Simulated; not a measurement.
EuMg2Sb2

**The experiment.** The Crystallography Open Database holds a cell as deposited of trigonal EuMg2Sb2 (space group P-3m1), temperature not stated (2002): a, c = 4.695, 7.724 Å, 29.49 Å³/atom.

Level of theory: DFT, PBE+U (U_eff = 6 eV on Eu 4f), scalar-relativistic, collinear spin; plane waves to 420 eV with PAW datasets, 6×6×4 k-mesh, Gaussian smearing of 0.05 eV; PAW files: the program's generated set soft_2.

```yaml
crystal:
  lattice:
    - [4.73622, 0.00000, 0.00000]
    - [-2.36811, 4.10169, 0.00000]
    - [0.00000, 0.00000, 7.76554]
  atoms:
    - { symbol: Eu, position: [0.00000, 0.00000, 0.00000] }
    - { symbol: Mg, position: [0.33333, 0.66667, 0.62949] }
    - { symbol: Mg, position: [0.66667, 0.33333, 0.37051] }
    - { symbol: Sb, position: [0.66667, 0.33333, 0.74735] }
    - { symbol: Sb, position: [0.33333, 0.66667, 0.25265] }
```

The chain of runs began from a cell as deposited in COD, expanded in volume.

Magnetic state: ferromagnetic, site spin moments Eu 6.95 μB.

The cell above was scaled in volume, and shape and atoms were relaxed at each volume within its symmetry. Energies are counted from the cell above.

```tsv
V (Å³/atom)	ΔE (meV/atom)	P (GPa)	gap on the mesh (eV)	largest moment (μB)
28.51	12.0	2.4	0.38	6.93
28.96	?	?	?	?
29.57	1.5	0.8	0.47	6.94
30.17	0.0	0.0	0.52	6.95
30.77	1.4	-0.7	0.57	6.95
31.38	5.4	-1.4	0.61	6.96
32.28	15.8	-2.3	0.67	6.96
33.19	30.7	-3.0	0.72	6.97
```

Question: Fill in the withheld row.

Answer: ΔE (meV/atom): 6.2, P (GPa): 1.7, gap on the mesh (eV): 0.42, largest moment (μB): 6.93.

Question: What do the points give for the equilibrium volume, the bulk modulus and its pressure derivative (third-order Birch–Murnaghan)?

Answer: V0 = 30.17 Å³/atom, B0 = 38 GPa, B0′ = 4.2.

B0·V0 = 38.4 GPa × 30.17 Å³ = 7.23 eV/atom sets the scale: near the minimum ΔE ≈ ½ B0 V0 x², with x = V/V0 − 1, and a pressure of 0.4 GPa squeezes the volume by about 1 %. At the ends of the curve: x = −5.5 % predicts 10.9 meV/atom and the run gives 12.0; x = +10.0 % predicts 36.1 meV/atom and the run gives 30.7. The lopsidedness is anharmonic: atoms resist being pushed together more than being pulled apart.

**Comparison.** The computed cell (4.736, 7.766 Å, 30.17 Å³/atom) differs from the database's by +2.3 % in volume, about +0.8 % in length. PBE tends to overestimate volumes, and a Hubbard U, which takes the open shell out of the bonding, usually adds to that.

No spin–orbit coupling, a notable omission for heavy elements. The run wasn't fully tested for a lower electronic state. Site moments are of spin, integrated over atomic spheres. No antiparallel order was tried.

Run times: 8 of the runs behind this (inputs of 5 atoms) took 25 to 43 s of wall time each (median 27 s), on 4 threads of Arm Neoverse V2. Launch command: `dft run input.yaml --threads 4 --pin off --max-ram 7168MiB --backend cpu --events-out ev --progress --plain --runs-dir out`. The hosts were shared with other jobs. The program was a development build.
